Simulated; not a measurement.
# Infrared modes and screening in BaCu2S2 (I4/mmm)

Perturbation theory with PBEsol on the PBEsol cell, ground state and force constants on an 8×8×8 mesh. (Simulation; spin polarisation is off.)

Space group I4/mmm (No. 139), tetragonal; a = 3.837 Å, c = 12.401 Å in the conventional setting, 18.26 Å³ an atom. Ba is surrounded by 8 S at 3.21 Å; Cu is surrounded by 4 S at 2.36 Å; S is surrounded by 4 Cu at 2.36 Å and 4 Ba at 3.21 Å.

```xyz
5
Lattice="-1.9186 1.9186 6.2007 1.9186 -1.9186 6.2007 1.9186 1.9186 -6.2007" Properties=species:S:1:pos:R:3 pbc="T T T"
Ba    0.0000    0.0000    0.0000
Cu    0.0000    1.9186    3.1003
Cu    1.9186    0.0000    3.1003
S     0.0000    0.0000    7.9239
S     0.0000    0.0000    4.4774
```

Optical modes without the longitudinal term:
```
ω (cm⁻¹)  degeneracy  IR intensity, summed over the level ((D/Å)²/amu)
      77           2                                              2.54
      96           2                                              0.00
     106           1                                              4.80
     106           1                                              0.00
     157           2                                             25.09
     180           1                                              6.88
     243           2                                              0.00
     301           1                                              0.00
```

The zone-centre optical frequencies run from 77 to 301 cm⁻¹, none imaginary (the rest of the zone wasn't tested). The long-range field leaves the highest mode where it is. The program warns that the force constants, and all that is formed from them, aren't settled on this k mesh. Of the real levels 4 are infrared active, the strongest at 157 cm⁻¹.

The clamped-ion dielectric constant comes out as 11.98 along x and y, 9.84 along z. With the ions relaxed, ε⁰ is 28.9 along x and y, 24.8 along z. Born charges, averaged over directions: Ba +3.77, Cu +0.77, S -2.66 e.

For comparison, on the r2SCAN cell the mean ε∞ is 9.95 with PBE (ground state on 8×8×8; least gap 0.52 eV in its run on 10×10×10 and the special points).

The runs are scalar-relativistic, without spin-orbit coupling.

Cost: 6 timed runs behind this took 9.6 s to 6.4 min of wall time each (median 31 s), on 4 threads of Arm Neoverse V1. For example: PBE band structure (5 atoms), 9.6 s; PBE relaxation (5 atoms), 20 s; PBEsol relaxation (5 atoms), 21 s; r2SCAN relaxation (5 atoms), 41 s; PBEsol phonon run, 6.4 min. Launch command: `dft run input.yaml --threads 4 --pin off --max-ram 5529MiB --backend cpu --events-out ev --progress --plain --runs-dir out`. This isn't a like-for-like benchmark. The hosts were shared, so the times are rough. The program was a development build.
